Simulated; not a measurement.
# A run on Al2Cu that went wrong

Someone meant to compute Al2Cu with PBEsol, plane waves and PAW and wrote this input.

```yaml
crystal:
  lattice:
    - [4.105182, 0.0, 0.0]
    - [0.0, 4.105182, 0.0]
    - [0.0, 0.0, 2.891313]
  atoms:
    - { symbol: Al, position: [0.5, 0.0, 0.5] }
    - { symbol: Al, position: [0.0, 0.5, 0.5] }
    - { symbol: Cu, position: [0.0, 0.0, 0.0] }
basis:
  ecutwfc: 420
kpoints:
  mp_grid: { grid: [10, 10, 14] }
hamiltonian:
  xc: pbesol
scf:
  occupations: { method: gaussian, width: 0.1 }
  max_iter: 12
  convergence: { dr2_threshold: "1e-19 eV" }
output:
  forces: true
  stress: true
  eigenvalues: true
```

Command:

```bash
dft run input.yaml --threads 1 --pin off --max-ram 2560MiB --backend cpu --events-out ev --progress --plain --runs-dir out
```

The program printed (HF is the Harris–Foulkes energy, dr2 the density residual in eV):

```text
Pseudopotential: Al, paw, valence charge 3, recommended cutoff 420 eV (normal)
Pseudopotential: Cu, paw, valence charge 19, recommended cutoff 420 eV (normal)
Crystal: 3 atoms, lattice volume = 48.726 Å³
Basis set: ecut = 420 eV, 945 PW (Γ), exchange–correlation on 60×60×40 points (8 copies of the dense FFT grid, shifted against one another)
Bands: 17, of which v1, the nominal top of the filled ones, is band 13 counted from 1 (12 counted from 0)
Symmetry: 16 space group operations
Space group: P4/mmm (ITA 123), of the structure as read, at distance tolerance 3.7e-5 Å
k-points: 168 of 1400
PAW frozen core: Al, regenerated for the run's functional, and the local potential with it (the file was generated under x = pbe(κ = 0.804, μ = 0.2195), c = pbe(β = 0.0667))
PAW frozen core: Cu, regenerated for the run's functional, and the local potential with it (the file was generated under x = pbe(κ = 0.804, μ = 0.2195), c = pbe(β = 0.0667))
Initial density: superposition of atomic densities, corrected by the library's trained network
SCF iter   1: HF=-7637.956612 eV  Δρ=1.34e-2  dr2=5.34e-2
SCF iter   2: HF=-7637.947985 eV  Δρ=1.17e-3  dr2=9.33e-4
SCF iter   3: HF=-7637.947408 eV  Δρ=1.49e-3  dr2=1.19e-3
SCF iter   4: HF=-7637.947187 eV  Δρ=5.99e-4  dr2=2.35e-4
   ...
SCF iter  10: HF=-7637.947173 eV  Δρ=4.05e-8  dr2=8.19e-13
SCF iter  11: HF=-7637.947173 eV  Δρ=9.82e-9  dr2=3.40e-14
SCF iter  12: HF=-7637.947173 eV  Δρ=3.62e-9  dr2=4.26e-15
Error: did not converge after 12 iterations: dr2 = 4.26e-15 (threshold 1.00e-19), under the density mixer `msr1`, which `scf.mixing.algorithm: auto` chose by the deck's other keys (type `scf.mixing.algorithm: msr1` to keep it); raise `scf.max_iter`, which need not help a stalled SCF …
```

Problem. What is the cause?
A. A Hubbard U on a species that isn't in the cell
B. A relaxation cut at too few steps
C. An SCF threshold too tight for the iterations allowed
D. Fixed occupations on a metal
E. Starting moments without spin polarisation

Solution. C. The residual can't fall so far within the iterations allowed. The cure is the default threshold.

Fix:

```diff
 scf:
-  max_iter: 12
-  convergence: { dr2_threshold: "1e-19 eV" }
```

Result of the mended run: a pressure of -2.40 GPa, no gap.

The mended run took 12 s on 1 thread of Intel(R) Xeon(R) Platinum 8259CL CPU @ 2.50GHz (Skylake/Cascade Lake), with other jobs on the host, peak memory 0.47 GiB.